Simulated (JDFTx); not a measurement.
The system is HfBe2.

```
CELL_PARAMETERS angstrom
3.77950 0.00000 0.00000
-1.88975 3.27314 0.00000
0.00000 0.00000 3.16996
ATOMIC_POSITIONS crystal
Hf 0.00000 0.00000 0.00000
Be 0.66667 0.33333 0.50000
Be 0.33333 0.66667 0.50000
```

The cell comes from a database or a generator and needn't be the stable form of this composition.

| Item | Value |
| --- | --- |
| Program | JDFTx 1.7.0 (patched build) |
| Task | single point |
| Functional | PBEsol |
| Potentials or basis | PseudoDojo-SR-PBEsol-0.4.1-standard with smoothed tails |
| Cutoff | 1197 eV |
| Density cutoff | 9578 eV |
| k mesh | 8 × 8 × 8 |
| Occupations | fermi-dirac, width 0.05 eV |
| Spin | no spin polarisation |

On this cell: pressure -1.8 GPa; largest force under 0.003 eV/Å; band gap on the k mesh none (metal or under the smearing width).

The same run follows on a disturbed copy (atoms moved at random, drawn with an rms of 0.05 Å):

```
Hf Be
1.0
     3.77950    0.00000    0.00000
    -1.88975    3.27314    0.00000
     0.00000    0.00000    3.16996
Hf Be
1 2
Cartesian
  0.0178 -0.0384 -0.0137
  1.8385 1.0849 1.5643
  -0.0306 2.2079 1.5837
```

What does the disturbed cell give?

The energy (extrapolated to zero smearing) moves by +9.9 meV/atom; pressure -1.5 GPa; largest force 0.640 eV/Å; band gap on the k mesh none (metal or under the smearing width).

Forces in eV/Å, atoms in the order of the input:
```
Hf  -0.505  0.391  0.021
Be   0.355  0.007  0.054
Be   0.150 -0.398 -0.076
```

Stress tensor (GPa, compression positive):
```
-0.99  0.16 -0.02
 0.16 -1.28  0.02
-0.02  0.02 -2.34
```

Of two timed runs behind this (PBEsol single point; inputs of 3 atoms), the shorter took 2 min of wall time and the longer 9.5 min, on one thread of AMD EPYC 7R43 (Zen 3). Launch command: `jdftx -c 1 -i HfBe2.in -o HfBe2.out`. The hosts were shared with other jobs.
